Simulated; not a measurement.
# Na3Cd2IrO6: reading a single point

```yaml
crystal:
  lattice:
    - [2.84648, 4.91738, 0.00000]
    - [2.84648, -4.91738, 0.00000]
    - [1.95136, 0.00000, -5.37590]
  atoms:
    - { symbol: Ir, position: [0.00000, 0.00000, 0.00000] }
    - { symbol: Cd, position: [0.66744, 0.33256, 0.00000] }
    - { symbol: Cd, position: [0.33256, 0.66744, 0.00000] }
    - { symbol: Na, position: [0.50000, 0.50000, 0.50000] }
    - { symbol: Na, position: [0.83220, 0.16780, 0.50000] }
    - { symbol: Na, position: [0.16780, 0.83220, 0.50000] }
    - { symbol: O, position: [0.63620, 0.92920, 0.21530] }
    - { symbol: O, position: [0.07080, 0.36380, 0.78470] }
    - { symbol: O, position: [0.36380, 0.07080, 0.78470] }
    - { symbol: O, position: [0.92920, 0.63620, 0.21530] }
    - { symbol: O, position: [0.77880, 0.77880, 0.79460] }
    - { symbol: O, position: [0.22120, 0.22120, 0.20540] }
```

The numbers come from plane-wave PAW DFT: PBE, no spin polarisation, 420 eV, 5×5×5 Γ-centred k points, fermi-dirac occupations (width 0.1 eV). Nothing was relaxed.

(1) What do density and ELF say about some of the short contacts?

(2) Is it stable against the elements?

(3) What does the stress say?

(4) Metal or insulator?

(5) Which atom feels the largest force, and which way?

Origin: a database entry at a rescaled volume. Caveats: many states at the Fermi level without spin polarisation, so a magnetic state may lie lower; correlation that this level lacks may open a gap in such a compound.

## Answers

(1) Ir–O at 1.99 Å: least valence density 0.91 e/Å³ and ELF 0.27 there. Cd–O at 2.31 Å: least valence density 0.38 e/Å³ and ELF 0.14 there. Na–O at 2.35 Å: least valence density 0.14 e/Å³ and ELF 0.03 there. Both are smooth PAW fields, read partly inside the augmentation spheres.

(2) -1.18 eV an atom against the elements' usual phases (free molecules for gases, crystals otherwise, with no correction for O₂ or N₂), so it is bound against them; other compounds may still compete. Relaxing would lower it.

(3) The pressure is 2.3 GPa (compression positive), so with the atoms held at these fractions the cell would first expand. The principal stresses 0.7, 3.0, 3.2 GPa differ, so its shape would change too.

(4) It is a metal on this mesh, though the bands barely overlap, with about 8 states/eV a cell as the mean within 0.25 eV of the Fermi level, mostly Ir d (49 %) and O p (45 %).

(5) The largest is on O7 (and as large on other atoms): 0.20 eV/Å, components (0.10, 0.18, -0.01). It makes 38° with the line to a nearest neighbour, Ir1 at 2.02 Å, pointing towards it.

The run behind this (12 atoms in its input) took 37 s of wall time on one thread (processor not recorded). The program was a development build.
